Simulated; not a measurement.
Set up this calculation, as the native input.

| Quantity | Value |
| --- | --- |
| Task | single point |
| Functional | PBE |
| Potentials or basis | built-in PAW |
| Cutoff | 420 eV (not typed: the program's choice for these potentials) |
| k mesh | 9 × 9 × 9 |
| Occupations | gaussian, width 0.05 eV |
| Spin | collinear spin, ferromagnetic start |
| Starting moments | [0.0, 4.0] μB |

The system is MnPd.

```
Pd Mn
1.0
     3.11013    0.00000    0.00000
     0.00000    3.11013    0.00000
     0.00000    0.00000    3.11013
Pd Mn
1 1
Direct
  0.50000 0.50000 0.50000
  0.00000 0.00000 0.00000
```

The cell comes from a database or a generator and needn't be the stable form of this composition.

The input as run:

input.yaml

```yaml
crystal:
  lattice:
    - [3.11012508, 0.0, 0.0]
    - [0.0, 3.11012508, 0.0]
    - [0.0, 0.0, 3.11012508]
  atoms:
    - { symbol: Pd, position: [0.5, 0.5, 0.5] }
    - { symbol: Mn, position: [0.0, 0.0, 0.0], spin: 4.0 }
hamiltonian:
  xc: pbe
  pseudopotentials: { kind: paw }
magnetization:
  spin_polarized: true
kpoints:
  mp_grid: { grid: [9, 9, 9] }
scf:
  occupations: { method: gaussian, width: 0.05 }
output:
  forces: true
  stress: true
  eigenvalues: true
```

Potentials or basis: built-in PAW.

Launch:

```console
$ dft run input.yaml --threads 2 --pin off --max-ram 5632MiB --backend cpu --events-out ev --progress --plain --runs-dir out
```

It gave:

The pressure is 0.9 GPa and the band gap on the k mesh is none (metal or under the smearing width). The net moment is 4.32 μB per cell, the absolute moment is 4.41 μB per cell and the site moments are Pd +0.32; Mn +3.88 μB.

Run time: 2.5 s on 2 threads of Intel(R) Xeon(R) Platinum 8259CL CPU @ 2.50GHz (Skylake/Cascade Lake), with other jobs on the host, peak memory 0.39 GiB.
